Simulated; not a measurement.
A vibration from a frozen displacement in YSb

Method: DFT PBEsol, scalar-relativistic, plane waves, PAW. Cutoff 420 eV, Γ-centred 14×14×14 k-points, Gaussian smearing of 0.15 eV. Spin–orbit coupling is left out, which matters for the heavy elements here. No spin polarisation. Energies are free energies at this smearing, counted from the undisturbed cell; pressure is positive in compression.

The undisturbed cell (as given, not relaxed at this level; it stands at -2.2 GPa, and it needn't be the usual structure):

```xyz
2
Lattice="0.0000 3.0950 3.0950 3.0950 0.0000 3.0950 3.0950 3.0950 0.0000" Properties=species:S:1:pos:R:3 pbc="T T T"
Y     3.0950    3.0950    3.0950
Sb    0.0000    0.0000    0.0000
```

Every Y atom is moved by x along the Cartesian unit vector (0.707, 0.707, 0.000); the cell and all other atoms stay fixed. The cell's volume is 59.29 Å³; the moved atoms weigh 88.906 u together and the others 121.760 u. Some rows repeat others by symmetry and weren't run.

| x (Å) | ΔE (meV/cell) | total force on the moved atoms along the move (eV/Å) | pressure (GPa) |
| --- | --- | --- | --- |
| -0.1000 | 23.28 | 0.4643 | -1.9499 |
| -0.0875 | 17.84 | 0.4067 | -2.0017 |
| -0.0750 | 13.12 | 0.3490 | -2.0469 |
| -0.0625 | 9.11 | 0.2912 | -2.0853 |
| -0.0500 | 5.84 | 0.2332 | -2.1168 |
| -0.0375 | 3.29 | 0.1751 | -2.1414 |
| -0.0250 | 1.46 | 0.1168 | -2.1590 |
| -0.0125 | 0.37 | 0.0584 | -2.1696 |
| 0.0000 | 0.00 | 0.0000 | -2.1731 |
| 0.0125 | 0.37 | -0.0584 | -2.1696 |
| 0.0250 | 1.46 | -0.1168 | -2.1590 |
| 0.0375 | 3.29 | -0.1751 | -2.1414 |
| 0.0500 | 5.84 | -0.2332 | -2.1168 |
| 0.0625 | 9.11 | -0.2912 | -2.0853 |
| 0.0750 | 13.12 | -0.3490 | -2.0469 |
| 0.0875 | 17.84 | -0.4067 | -2.0017 |
| 0.1000 | 23.28 | -0.4643 | -1.9499 |

Task: What frequency belongs to this motion?

Result: The force constant is k = −dF/dx = 4.673 eV/Å², from the parabola through x = -0.0125, 0 and 0.0125. In every cell the moved atoms swing against the rest, so the mass is μ = m₁m₂/(m₁ + m₂) = 51.386 u, and ν̃ = 521.5 cm⁻¹ × √(|k|/μ) = 157 cm⁻¹, at this cell's pressure of -2.2 GPa. To first order in x, and within 1 %, the force on every atom lies along the move and, within each of the two groups, in proportion to the atom's mass, so this is itself a mode at the zone centre of this cell.

Task: How far does the harmonic law reach?

Result: At x = -0.100 Å, kx²/2 = 23.36 meV against the computed 23.28 meV (-0.3 %): the well is still close to harmonic there.

In a metal these slopes depend on the k mesh and the smearing.

Time and hardware: 9 of the runs behind this (PBEsol single point; inputs of 2 atoms) took 5.6 to 32 s of wall time each (median 32 s), on one thread of Arm Neoverse V1 or Arm Neoverse V2. Launch command: `dft run input.yaml --threads 1 --pin off --max-ram 2560MiB --backend cpu --events-out ev --progress --plain --runs-dir out`. The hosts were shared, and the program was a development build.
